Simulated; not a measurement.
Varying the input for BaAlGeH

All trials start from this input:

```yaml
crystal:
  lattice:
    - [4.3448392139, 0.0, 0.0]
    - [-2.172419607, 3.7627411346, 0.0]
    - [0.0, 0.0, 5.21606]
  atoms:
    - { symbol: Ba, position: [0.0, 0.0, 0.0] }
    - { symbol: Al, position: [0.6666666667, 0.3333333333, 0.5395] }
    - { symbol: Ge, position: [0.3333333333, 0.6666666667, 0.4551] }
    - { symbol: H, position: [0.6666666667, 0.3333333333, 0.8703] }
basis:
  ecutwfc: 420
kpoints:
  mp_grid: { grid: [6, 6, 4] }
hamiltonian:
  xc: pbe
scf:
  occupations: { method: gaussian, width: 0.1 }
output:
  forces: true
  stress: true
  eigenvalues: true
```

Command:

```bash
dft run input.yaml --threads 1 --pin off --max-ram 1331MiB --backend cpu --events-out ev --progress --plain --runs-dir out
```

The run converges in 7 SCF iterations on 24 irreducible k-points: pressure 0.90 GPa, largest force 0.083 eV/Å, gap on the sampled k-points 0.85 eV.

The inputs are trials, many of them unsound on purpose. Their numbers show the effect of the settings and aren't properties of the material. Each trial's input is given as a difference from the reference's; energies are extrapolated to zero smearing where there is one, and pressure is positive in compression.

Trial 1:

```diff
 scf:
-  occupations: { method: gaussian, width: 0.1 }
+  occupations: { method: tetrahedron_uncorrected }
```

The run converges in 7 SCF iterations on 24 irreducible k-points: the reference's energy to 0.01 meV per atom, pressure 0.90 GPa, largest force 0.083 eV/Å, gap on the sampled k-points 0.85 eV. It warns that the printed bands weren't solved further after the SCF.

Trial 2 (origin moved):

```diff
 crystal:
   atoms:
-    - { symbol: Ba, position: [0.0, 0.0, 0.0] }
-    - { symbol: Al, position: [0.6666666667, 0.3333333333, 0.5395] }
-    - { symbol: Ge, position: [0.3333333333, 0.6666666667, 0.4551] }
-    - { symbol: H, position: [0.6666666667, 0.3333333333, 0.8703] }
+    - { symbol: Ba, position: [0.251, 0.936, 0.95] }
+    - { symbol: Al, position: [0.9176666667, 1.2693333333, 1.4895] }
+    - { symbol: Ge, position: [0.5843333333, 1.6026666667, 1.4051] }
+    - { symbol: H, position: [0.9176666667, 1.2693333333, 1.8203] }
 kpoints:
-  mp_grid: { grid: [6, 6, 4] }
+  mp_grid: { grid: [3, 3, 1] }
 scf:
+  n_extra_bands: 20
```

The run converges in 7 SCF iterations on 3 irreducible k-points: energy 155 meV per atom above the reference, pressure -0.27 GPa, largest force 0.182 eV/Å, gap on the sampled k-points 1.55 eV.

Trial 3:

```diff
 basis:
-  ecutwfc: 420
+  ecutwfc: 520
```

The run converges in 7 SCF iterations on 24 irreducible k-points: energy 0.79 meV per atom below the reference, pressure 0.90 GPa, largest force 0.082 eV/Å, gap on the sampled k-points 0.85 eV.

Trial 4:

```diff
 hamiltonian:
-  xc: pbe
+  xc: lda
```

The run converges in 7 SCF iterations on 24 irreducible k-points: pressure -2.73 GPa, largest force 0.107 eV/Å, gap on the sampled k-points 0.80 eV.

Trial 5:

```diff
 basis:
-  ecutwfc: 420
+  ecutwfc: 410
 kpoints:
-  mp_grid: { grid: [6, 6, 4] }
+  mp_grid: { grid: [4, 1, 5], shift: [0.77, 0.7, 0.05] }
 hamiltonian:
-  xc: pbe
+  xc: lda
```

The run converges in 7 SCF iterations on 20 irreducible k-points: pressure -3.77 GPa, largest force 0.266 eV/Å, gap on the sampled k-points 1.40 eV. It warns that the cutoff lies under the recommended one, 420 eV for these potentials; that the mesh lowers the symmetry.

Trial 6:

```diff
 scf:
-  occupations: { method: gaussian, width: 0.1 }
+  occupations: { method: methfessel_paxton, width: 0.25 }
```

The run converges in 7 SCF iterations on 24 irreducible k-points: energy 0.03 meV per atom below the reference, pressure 0.90 GPa, largest force 0.083 eV/Å.

Trial 7:

```diff
-basis:
-  ecutwfc: 420
+basis: {}
 hamiltonian:
-  xc: pbe
+  xc: blyp
```

The run converges in 7 SCF iterations on 24 irreducible k-points: pressure 3.37 GPa, largest force 0.118 eV/Å, gap on the sampled k-points 0.97 eV. Forces of BLYP on these PAW sets can be off by 10 %.

Trial 8:

```diff
 basis:
-  ecutwfc: 420
+  ecutwfc: "10 Ha"
 hamiltonian:
-  xc: pbe
+  xc: pw92
 scf:
-  occupations: { method: gaussian, width: 0.1 }
+  occupations: { method: gaussian, width: "0.005 Ry" }
```

The run converges in 6 SCF iterations on 24 irreducible k-points: pressure -2.66 GPa, largest force 0.145 eV/Å, gap on the sampled k-points 0.80 eV. It warns that the cutoff lies under the recommended one, 420 eV for these potentials.

Trial 9 (strained):

```diff
 crystal:
   lattice:
-    - [4.3448392139, 0.0, 0.0]
-    - [-2.172419607, 3.7627411346, 0.0]
-    - [0.0, 0.0, 5.21606]
+    - [4.4322613101, 0.0243496451, 0.0365757237]
+    - [-2.1950432438, 3.7554167822, -0.0043422887]
+    - [0.0439098342, 0.0193319029, 5.1937206588]
 basis:
-  ecutwfc: 420
+  ecutwfc: 390
 kpoints:
-  mp_grid: { grid: [6, 6, 4] }
+  mp_grid: { grid: [3, 3, 2] }
 hamiltonian:
-  xc: pbe
+  xc: pbesol
 scf:
-  occupations: { method: gaussian, width: 0.1 }
+  occupations: { method: gaussian, width: "0.02 Ry" }
+  n_extra_bands: 8
+  mixing: { algorithm: msr1, ndim: 12 }
+  initial_density: { chi_scale: 0, normalization: atom }
+  max_iter: 99
```

The run converges in 8 SCF iterations on 10 irreducible k-points: pressure -2.26 GPa, largest force 0.215 eV/Å. It warns that the cutoff lies under the recommended one, 420 eV for these potentials.

Trial 10:

```diff
-basis:
-  ecutwfc: 420
+basis: {}
 hamiltonian:
+  pseudopotentials: { kind: nc }
 scf:
-  occupations: { method: gaussian, width: 0.1 }
+  occupations: { method: fermi_dirac, width: "1000 K" }
```

The run converges in 8 SCF iterations on 24 irreducible k-points: at 1061 eV, the cutoff that these potentials take when none is typed, pressure 0.92 GPa, largest force 0.082 eV/Å, gap on the sampled k-points 0.85 eV.

Trial 11:

```diff
 basis:
-  ecutwfc: 420
+  ecutwfc: 410
 kpoints:
-  mp_grid: { grid: [6, 6, 4] }
+  mp_grid: { kspacing: 0.88 }
 scf:
+  mixing: { algorithm: broyden, ndim: 1, beta: 1.0, preconditioner: none }
+  initial_density: { chi_scale: 0, normalization: atom }
+  convergence: { dr2_threshold: "1e-5 eV" }
+  max_iter: 81
```

The run converges in 33 SCF iterations on 4 irreducible k-points: energy 249 meV per atom above the reference, pressure 0.64 GPa, largest force 0.607 eV/Å, gap on the sampled k-points 0.78 eV. It warns that the cutoff lies under the recommended one, 420 eV for these potentials; that the SCF threshold is loose for the forces; that not every printed level is settled; that the SCF threshold is loose for the stress.

Trial 12:

```diff
 basis:
-  ecutwfc: 420
+  ecutwfc: 38.0
 scf:
-  occupations: { method: gaussian, width: 0.1 }
+  occupations: { method: gaussian, width: "0.005 Ry" }
+  mixing: { preconditioner: kerker_dos }
+  convergence: { dr2_threshold: "1e-4 eV" }
+  max_iter: 73
 output:
+  populations: true
```

The run converges in 9 SCF iterations on 24 irreducible k-points: energy 318 eV per atom above the reference, pressure -732 GPa (unreliable at so low a cutoff), largest force 6.251 eV/Å (unreliable too), no gap. It warns that the cutoff lies under the recommended one, 420 eV for these potentials; that the SCF threshold is loose for the forces; that the forces don't sum to zero; that the SCF threshold is loose for the stress.

Wall-clock times with 4 atoms in the input: PBEsol single point, 4.4 s; LDA single point (3 runs), 5 to 7.2 s each; PBE single point (8 runs), 2 to 28 s each; BLYP single point, 8.4 s. They ran on one thread (processor not recorded). The times give a sense of scale, and aren't a controlled comparison. The program was a development build.
